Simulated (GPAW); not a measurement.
Input of a GPAW 26.7.0 run:

run.py

```python
from ase.dft.bandgap import bandgap
from ase.io import read, write
from ase.units import GPa
from gpaw import GPAW, PW

atoms = read('POSCAR')

calc = GPAW(mode=PW(600),
            xc='PBE',
            kpts={'size': (7, 10, 10), 'gamma': True},
            occupations={'name': 'fermi-dirac', 'width': 0.05},
            nbands=18,
            convergence={'density': 1e-05, 'energy': 1e-05},
            maxiter=150,
            txt='gpaw.txt')
atoms.calc = calc
energy = atoms.get_potential_energy()
forces = atoms.get_forces()
stress = atoms.get_stress()
calc.write('gs.gpw')
write('result.traj', atoms)
print(f'Energy: {energy:.6f} eV')
print('Forces (eV/A):')
print(forces.round(4))
print('Stress (GPa):', (stress / GPa).round(3))
print('Fermi level:', round(calc.get_fermi_level(), 4), 'eV')
print(f'Gap: {bandgap(calc)[0]:.4f} eV, direct: {bandgap(calc, direct=True)[0]:.4f} eV')

path = atoms.cell.bandpath('GXSRAZGYX1A1TY,ZT', npoints=80, eps=1e-4)
bs_calc = calc.fixed_density(kpts=path, symmetry='off', nbands=27,
                             convergence={'bands': 'CBM+6.0', 'eigenstates': 1e-6}, txt='bands.txt')
bs = bs_calc.band_structure()
bs.write('bs.json')
print(f'Gap on the path: {bandgap(bs_calc)[0]:.4f} eV')
```

POSCAR

```
TiSi
1.0
    3.7989490000      0.0000000000      0.0000000000
    0.0000000000      1.8066970000      2.1394810000
    0.0000000000     -1.8066970000      2.1394810000
Ti Si
1 1
Direct
    0.0000000000      0.0448360000      0.0448360000
    0.5000000000      0.5566640000      0.5566640000
```

Potentials or basis: GPAW PAW data sets (gpaw-data 1.2.1), pw.

Command:

```sh
$ OMP_NUM_THREADS=1 python run.py
```

Task: Estimate the pressure.

Result: -0.1 GPa.

Task: What does it give for the band gap along the path?

Result: None (metal or under the smearing width).

Task: What does it give for the largest force?

Result: 0.045 eV/Å.

Levels at the corners of the path, in eV from the Fermi level:
```csv
point,band 5,band 6,band 7,band 8,band 9,band 10,band 11,band 12
Γ,-11.63,-2.32,-1.58,-1.03,1.67,2.39,2.87,5.17
X,-5.86,-3.64,-2.83,-0.74,-0.62,-0.01,3.47,3.77
S,-7.57,-6.24,-2.77,-0.82,1.77,2.34,4.25,4.86
R,-7.83,-4.71,-2.57,-1.67,1.45,1.83,1.92,3.36
A,-4.78,-4.60,-3.58,-1.91,1.88,2.12,2.64,4.16
Z,-10.28,-6.41,-0.73,0.60,0.65,1.77,2.96,7.04
Γ,-11.63,-2.32,-1.58,-1.03,1.67,2.39,2.87,5.17
Y,-5.80,-3.78,-1.34,-1.23,-0.80,-0.21,2.96,3.17
X1,-5.86,-3.64,-2.83,-0.74,-0.62,-0.01,3.47,3.77
A1,-4.78,-4.60,-3.58,-1.91,1.88,2.12,2.64,4.16
T,-4.83,-3.74,-3.22,-3.19,2.16,2.49,2.81,4.11
Y,-5.80,-3.78,-1.34,-1.23,-0.80,-0.21,2.96,3.17
Z,-10.28,-6.41,-0.73,0.60,0.65,1.77,2.96,7.04
T,-4.83,-3.74,-3.22,-3.19,2.16,2.49,2.81,4.11
```

Run time: the PBE band structure behind this (2 atoms in its input) took 52 s of wall time on one thread of Arm Neoverse V1. The host was shared with other jobs.
